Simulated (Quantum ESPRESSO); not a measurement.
Input of a Quantum ESPRESSO 7.5 run:

Contents of pw.in:

```
&CONTROL
  calculation = 'scf'
  prefix = 'pwscf'
  outdir = './tmp'
  pseudo_dir = './pseudo'
  tprnfor = .true.
  tstress = .true.
  disk_io = 'nowf'
/
&SYSTEM
  ibrav = 0
  nat = 6
  ntyp = 2
  ecutwfc = 60
  ecutrho = 480
  nbnd = 36
  occupations = 'smearing'
  smearing = 'fd'
  degauss = 0.00367493
/
&ELECTRONS
  conv_thr = 1.2d-09
  electron_maxstep = 120
  mixing_beta = 0.5
/
ATOMIC_SPECIES
Sn   118.7100 Sn_pbe_v1.uspp.F.UPF
S     32.0600 s_pbe_v1.4.uspp.F.UPF
CELL_PARAMETERS angstrom
   3.6758468805    0.0000000000    0.0000000000
  -1.8379234402    3.1833767789    0.0000000000
   0.0000000000    0.0000000000   12.3389486200
ATOMIC_POSITIONS crystal
Sn     0.6468630000    0.3232870000    0.1255640000
Sn     0.3284990000    0.6617020000    0.6229340000
S     -0.0110140000   -0.0169660000    0.5095440000
S     -0.0059920000   -0.0179620000    0.0045970000
S      0.3394310000    0.6660380000    0.2432130000
S      0.6716550000    0.3393340000    0.7453850000
K_POINTS automatic
8 8 3 0 0 0
```

Potentials or basis: SSSP 1.3 efficiency PBE.

Launch:

```sh
$ OMP_NUM_THREADS=1 pw.x -in pw.in > pw.out
```

(1) Estimate the band gap on the k mesh.

(2) What does it give for the pressure?

## Answers

(1) 1.36 eV, indirect (least direct gap 1.59 eV).

(2) 2.4 GPa.

Caveat: spin-orbit coupling is left out, which moves the levels of the heavy elements; an odd mesh through Γ misses points on the zone boundary, where band edges often lie.

Run time: the PBE single point behind this (6 atoms in its input) took 9.3 min on one thread of Arm Neoverse V2. The host was shared with other jobs.
